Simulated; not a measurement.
**Computed properties of ZrS2**

```
Zr S
1.0
     3.69138    0.00000    0.00000
    -1.84569    3.19683    0.00000
     0.00000    0.00000    6.04108
Zr S
1 2
Cartesian
  0.0000 0.0000 0.0000
  1.8457 1.0656 4.6038
  0.0000 2.1312 1.4372
```

Atoms are numbered in the order listed.

The cell is the one relaxed in the Materials Project (mp-1186), not relaxed further here; entries there can be hypothetical.

All numbers are computed: DFT, r2SCAN, all-electron LAPW, scalar-relativistic; DFT, r2SCAN, PAW with the program's default frozen-core files, scalar-relativistic; DFT, r2SCAN, all-electron PAW with datasets made for the crystal, scalar-relativistic.

For LAPW: a Γ-centred 8×8×5 k mesh, Fermi–Dirac smearing of 0.03 eV, basis error target 1 meV/atom, no spin polarisation. PAW takes a cutoff of 500 eV at this cell (files made with PBE, cores remade for this functional). The crystal-made all-electron datasets (AE datasets) take a cutoff of 240 eV at this cell. The runs share mesh, smearing and spin set-up. Values come from LAPW unless marked.

No spin–orbit coupling: at heavy atoms the gradients can be off by tens of per cent for that reason.

* Pressure at this cell: 0.01 GPa
* Volume per atom: 23.76 Å³

**Question.** Bader charges (from the PAW run): what does the calculation give?

**Answer.** Zr1 +2.20, S2 -1.10 e.

**Question.** Field gradients Vzz (crystal-made datasets): what does the calculation give?

**Answer.** Zr1 -0.27 (η = 0.00), S2 -0.22 (η = 0.00) in 10²¹ V/m².

**Question.** Stress xx, yy, zz (compression positive): what does the calculation give?

**Answer.** -0.02, -0.02, 0.07 GPa.

**Question.** Predict this quantity. Largest force.

**Answer.** 0.018 eV/Å on S2.

**Question.** Löwdin charges (with 0.13 e of the cell spilling out of the atomic basis, so their sizes and signs hang on that basis): what does the calculation give?

**Answer.** Zr1 0.94, S2 -0.41 e.

**Question.** Predict this quantity. Smallest direct gap on the path.

**Answer.** 1.95 eV.

**Question.** Band gap: what does the calculation give?

**Answer.** 1.34 eV, indirect from the line Γ–M (0.5, 0, 0) to L (0.5, 0, 0.5).

Run times: 3 timed runs behind this (inputs of 3 atoms) took 39 to 44 s of wall time each, on one thread (processor not recorded). Launch command: `dft run input.yaml --threads 1 --pin off --max-ram 4096MiB --backend cpu --events-out ev --progress --plain --runs-dir out`. The program was a development build.
